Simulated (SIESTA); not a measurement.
## SiS2 under changes of volume

One of the cells (22.339 Å³/atom); the others are scaled copies at fixed shape and fractional positions:

```xyz
6
Lattice="-2.7796 2.7796 4.3370 2.7796 -2.7796 4.3370 2.7796 2.7796 -4.3370" Properties=species:S:1:pos:R:3 pbc="T T T"
S     1.3898    1.5732    3.2527
S     1.5732   -1.3898    5.4212
S     1.2064    4.1694    1.0842
S     1.3898    1.2064   -1.0842
Si    0.0000    0.0000    0.0000
Si    0.0000    2.7796    2.1685
```

The cell comes from a database or a generator and needn't be the stable form of this composition.

| Property | Result |
| --- | --- |
| Program | SIESTA 5.4.2 |
| Functional | PBEsol |
| Potentials or basis | PseudoDojo 0.4 standard (PBEsol files) |
| Basis | DZP (energy shift 0.003 Ry) |
| Grid cutoff | 500 Ry |
| Energy shift | 0.003 Ry |
| k mesh | 5 × 5 × 5 |
| Occupations | fermi-dirac, width 0.05 eV |
| Spin | no spin polarisation |

```csv
volume (Å³/atom),energy over the lowest point (meV/atom),pressure (GPa),gap on the mesh (eV),largest force (eV/Å)
20.999,37.28,7.4,2.94,1.330
21.446,19.87,5.2,2.98,1.039
21.892,?,?,?,?
22.339,1.79,1.4,3.04,0.522
22.786,0.00,-0.1,3.06,0.294
23.233,2.37,-1.5,3.09,0.083
23.679,8.53,-2.8,3.08,0.116
```

Task: What does the run at 21.892 Å³/atom give?

Result: Energy over the lowest point 8.23 meV/atom; pressure 3.2 GPa; gap on the mesh 3.01 eV; largest force 0.771 eV/Å.

Worked out: A Birch-Murnaghan fit of order 3 (a polynomial in V^(-2/3)) to the other rows has its minimum at 22.75 Å³/atom with B0 = V·E''(V) = 77 GPa and B' = 4.4 at fixed shape and positions, which overstates the stiffness. It gives 8.26 meV/atom at 21.892 Å³/atom, against the run's 8.23, and -dE/dV = 3.2 GPa, against 3.2. A parabola through the other rows of the gap, of slope 1.52 eV per unit of ln V there, gives 3.02 eV, against the run's 3.01.

Energies are extrapolated to zero smearing.

Caveats: an odd mesh through Γ misses points on the zone boundary, where band edges often lie; the basis of atomic orbitals isn't converged, which shifts pressures, moduli and gaps; forces of over 1 eV/Å show positions far from the minimum, so gaps and moduli don't describe the material at rest (some runs).

Time and hardware: 7 timed runs behind this (PBEsol single point; inputs of 6 atoms) needed 31 to 36 s of wall time each (median 34 s), on one thread of Arm Neoverse V2. Launch command of the longest: `siesta SiS2.fdf > SiS2.out 2>&1`. The hosts were shared with other jobs, which can slow a run.
